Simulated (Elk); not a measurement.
# ScAg: near-edge spectrum at the Sc L2,3 edge

```xyz
2
Lattice="3.4120 0.0000 0.0000 0.0000 3.4120 0.0000 0.0000 0.0000 3.4120" Properties=species:S:1:pos:R:3 pbc="T T T"
Sc    1.7060    1.7060    1.7060
Ag    0.0000    0.0000    0.0000
```

Atoms are numbered in the order listed.

The cell is COD entry 1509537, as deposited and not checked against the literature; nothing was relaxed.

Computed with Elk 11.2.3 with local patches, DFT, PBE, all-electron APW+lo, Dirac cores, scalar-relativistic bands with second-variational spin-orbit coupling.

Numerical set-up: a Γ-centred 10×10×10 k mesh, Fermi–Dirac smearing of 0.272 eV, R·Kmax = 8 on the mean sphere radius, lmax = 10, no spin polarisation; no run of a second program bears this one out, and levels, gaps and moments can depend on Elk's basis and start; second-variational spin–orbit splittings of p shells run somewhat low.

The Sc 2p shell is put among the bands by a local orbital, and Im ε is summed over dipole transitions between independent particles: no core hole and no many-body shifts, Lorentzian width 0.27 eV, then smoothed by a Gaussian of σ = 0.45 eV. The mean is that of the xx, yy and zz components. Energies count from the threshold (the core level to the lowest empty state), 381 eV on the Kohn–Sham scale; measured edges lie higher. Transitions from the deeper spin–orbit partner start 4.6 eV higher, and overlap the range shown. Heights depend on the basis, and the smearing of the occupations adds weight just under the threshold. Peak positions grow less certain, by 1 to 2 eV, past some 12 eV over an onset, and fine ripples come from the finite k mesh.

Intensity scaled to 100 at the maximum of the mean:

| E − threshold (eV) | mean |
| --- | --- |
| -1.5 | 4 |
| -1.0 | 7 |
| -0.4 | 16 |
| 0.1 | 33 |
| 0.6 | 53 |
| 1.2 | 71 |
| 1.7 | 88 |
| 2.2 | 100 |
| 2.8 | 89 |
| 3.3 | 68 |
| 3.8 | 57 |
| 4.3 | 49 |
| 4.9 | 46 |
| 5.4 | 51 |
| 5.9 | 62 |
| 6.5 | 73 |
| 7.0 | 73 |
| 7.5 | 61 |
| 8.1 | 51 |
| 8.6 | 44 |
| 9.1 | 35 |
| 9.7 | 29 |
| 10.2 | 26 |
| 10.7 | 26 |
| 11.3 | 25 |
| 11.8 | 24 |
| 12.3 | 24 |
| 12.8 | 23 |
| 13.4 | 24 |
| 13.9 | 24 |
| 14.4 | 22 |
| 15.0 | 19 |
| 15.5 | 17 |
| 16.0 | 16 |
| 16.6 | 15 |
| 17.1 | 15 |
| 17.6 | 17 |

**Question.** List the distinct peaks of the mean spectrum (prominence of 5 units or more within this range), on the full energy grid.

**Answer.** 2.2 eV (100), 6.7 eV (74).

The Elk run behind this (2 atoms in its input) needed 12 min on one thread (processor not recorded).
